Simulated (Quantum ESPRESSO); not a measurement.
## TmSb in Quantum ESPRESSO: tuning diagonalization

Input of the first run (diagonalization david); the others differ in this setting and in those tied to it:

File pw.in:

```
&CONTROL
  calculation = 'scf'
  prefix = 'pwscf'
  outdir = './tmp'
  pseudo_dir = './pseudo'
  tprnfor = .true.
  tstress = .true.
  disk_io = 'nowf'
/
&SYSTEM
  ibrav = 0
  nat = 2
  ntyp = 2
  ecutwfc = 50
  ecutrho = 300
  nbnd = 30
  input_dft = 'pbesol'
  occupations = 'smearing'
  smearing = 'fd'
  degauss = 0.00734986
  nspin = 2
  starting_magnetization(1) = 0.087
  starting_magnetization(2) = 0
/
&ELECTRONS
  conv_thr = 4d-10
  electron_maxstep = 80
  mixing_beta = 0.3
  diagonalization = 'david'
/
ATOMIC_SPECIES
Tm   168.9342 Tm.GGA_PBE-JTH.UPF
Sb   121.7600 Sb.GGA_PBE-JTH.UPF
CELL_PARAMETERS angstrom
   0.0000000000    3.0527000000    3.0527000000
   3.0527000000    0.0000000000    3.0527000000
   3.0527000000    3.0527000000    0.0000000000
ATOMIC_POSITIONS crystal
Tm     0.5000000000    0.5000000000    0.5000000000
Sb     0.0000000000    0.0000000000    0.0000000000
K_POINTS automatic
8 8 8 0 0 0
```

Potentials or basis: JTH 2.0 PBE.

Command:

```sh
$ OMP_NUM_THREADS=1 mpirun -n 8 pw.x -nk 8 -in pw.in > pw.out
```

Hardware: 8 MPI ranks on Arm Neoverse N1.

```tsv
diagonalization	energy less the last converged row (meV/atom)	SCF cycles	wall time (s)
david	0.00	28	77
cg	0.00	48	170
paro	0.00	21	99
rmm-davidson	0.00	29	79
rmm-paro	0.00	32	100
```

Fastest here: david (77 s), level within noise with rmm-davidson; slowest of those that converged: cg (170 s). These are single runs, one after another on one machine, so differences under about a fifth mean little.

Caveat: the magnetic or orbital state may not be the lowest. The state reached can hang on the start; a lower one may exist.

The version of Quantum ESPRESSO was 7.5.
